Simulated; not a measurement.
# Energy ranking of AsP structures

The calculation used an electronic-structure code, DFT PBE+D3(BJ), scalar-relativistic, plane waves, PAW. All cells share a 420 eV cutoff and Γ-centred k meshes spaced at most about 0.3 Å⁻¹ (about 0.25 or finer for metals, 2π included). No spin polarisation.

Formation energies are uncorrected and refer to the elements' standard structures at the same level. The references include black phosphorus.

These are static total energies at zero pressure. Only the structures computed here compete, so a lower one can exist. Kohn–Sham gaps at this level usually fall short of measured ones.

Invented guesses and database cells were relaxed alike, and ends that match in structure were merged. ΔE counts from the first row. Coordination counts all near atoms (for each partner element, those within 1.25 times its shortest distance or 1.15 times the sum of covalent radii, where it is the nearest in units of that sum or under 1.3; a plus sign parts groups by distance over the sum of covalent radii). The ends were matched against large subsets of the Crystallography Open Database and the Materials Project, so a missing match doesn't prove that a structure is unreported.

| # | reached from | type and space group | atoms | Å³/atom | coordination | ΔE (meV/atom) | gap on mesh (eV) | in databases |
| --- | --- | --- | --- | --- | --- | --- | --- | --- |
| 1 | a Materials Project cell | R3m (No. 160) | 2 | 18.2 | As 3+3, P 3+3 | 0 | 0.00 | Materials Project |
| 2 | sheets of the AsP type stacked in turn | P6_3mc (No. 186) | 4 | 26.1 | As 3, P 3 | 138 | 0.70 | no match |
| 3 | sheets of the AsP type stacked in turn | P-6m2 (No. 187) | 4 | 26.2 | As 3, P 3 | 140 | 0.71 | no match |

The lowest: Space group R3m (No. 160), trigonal, a = 3.629 Å, c = 9.554 Å. Around P lie 3 As at 2.43 Å and 3 As at 2.87 Å; around As lie 3 P at 2.43 Å and 3 P at 2.87 Å. Its energy over the elements is +0.03 eV/atom. The formation energy is too near zero to say whether this cell lies below the elements. Materials Project cells can be hypothetical, and an observed structure of this formula, if there is one, may be missing.

```
P As
1.0
     1.81466    1.04770    3.18479
    -1.81466    1.04770    3.18479
     0.00000   -2.09539    3.18479
P As
1 1
Cartesian
  0.0000 0.0000 2.2044
  0.0000 0.0000 7.3500
```

The second: Space group P6_3mc (No. 186), hexagonal, a = 3.418 Å, c = 10.335 Å. P is surrounded by 3 As at 2.38 Å; As is surrounded by 3 P at 2.38 Å. Counting all near atoms, the first has As 3+3, P 3+3 and the second has As 3, P 3. Cells relaxed within their symmetry can be saddle points.

```
CELL_PARAMETERS angstrom
3.41842 0.00000 0.00000
-1.70921 2.96044 0.00000
0.00000 0.00000 10.33494
ATOMIC_POSITIONS crystal
P 0.33333 0.66667 0.00468
P 0.66667 0.33333 0.50468
As 0.66667 0.33333 0.13296
As 0.33333 0.66667 0.63296
```

Some types were kept out of the candidates beforehand, so the set may lack a known form.
